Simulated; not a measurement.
Input and command of a calculation (plane waves; scalar-relativistic PAW potentials unless the input names others):

```yaml
crystal:
  lattice:
    - [-4.0085388377, 0.0, 0.0]
    - [-2.0042694188, -3.4714964655, 0.0]
    - [-4.5096061924, -2.6036223492, 19.6329262659]
  atoms:
    - { symbol: Al, position: [-0.0363871177, -0.0363871177, 0.9374050459] }
    - { symbol: Al, position: [0.5469462156, 0.5469462156, 0.6040717125] }
    - { symbol: Al, position: [0.1302795489, 0.1302795489, 0.2707383792] }
    - { symbol: Ga, position: [0.3383411505, 0.3383411505, 0.4377673549] }
    - { symbol: Ga, position: [0.9216744838, 0.9216744838, 0.1044340216] }
    - { symbol: Ga, position: [-0.2449921828, -0.2449921828, 0.7711006882] }
    - { symbol: As, position: [0.6196909911, 0.6196909911, 0.0626342341] }
    - { symbol: As, position: [0.4530243244, -0.5469756755, 0.7293009007] }
    - { symbol: As, position: [0.0363576578, 0.0363576578, 0.3959675674] }
    - { symbol: As, position: [0.2446208928, 0.2446208928, 0.5627276985] }
    - { symbol: As, position: [0.8279542262, -0.1720457738, 0.2293943651] }
    - { symbol: As, position: [-0.3387124405, -0.3387124405, 0.8960610318] }
basis:
  ecutwfc: 420
kpoints:
  mp_grid: { grid: [8, 8, 2] }
hamiltonian:
  xc: pbesol
scf:
  occupations: { method: gaussian, width: 0.05 }
  conv_thr: 400
  max_iter: 80
output:
  forces: true
  eigenvalues: true
  stress: true
```

```bash
dft run input.yaml --threads 2 --pin off --max-ram 5120MiB --backend cpu --events-out ev --progress --plain --runs-dir out
```

**Question.** What will the program do with this input?

**Answer.** The program refuses it, because of a keyword of another program (scf.conv_thr: not typed → 400). Without that key it is accepted.

Abridged log:
```
Error: YAML parse error: error: line 27 column 3: unknown field `conv_thr`, expected one of max_iter, algorithm, n_extra_bands, self_checks, convergence, lower_state_search, omitted_lower_state_checks, lower_solution_reach, mixing, occupations, eigensolver, initial_density, exx
  --> <input>:27:3
   |
25 | scf:
26 |   occupations: { method: gaussian, width: 0.05 }
27 |   conv_thr: 400
   |   ^ unknown field `conv_thr`, expected one of max_iter, algorithm, n_extra_bands, self_checks, convergence, lower_state_search, omitted_lower_state_checks, lower_solution_reach, mixing, occupations, eigensolver, initial_density, exx
28 |   max_iter: 80
29 | output:
   |
```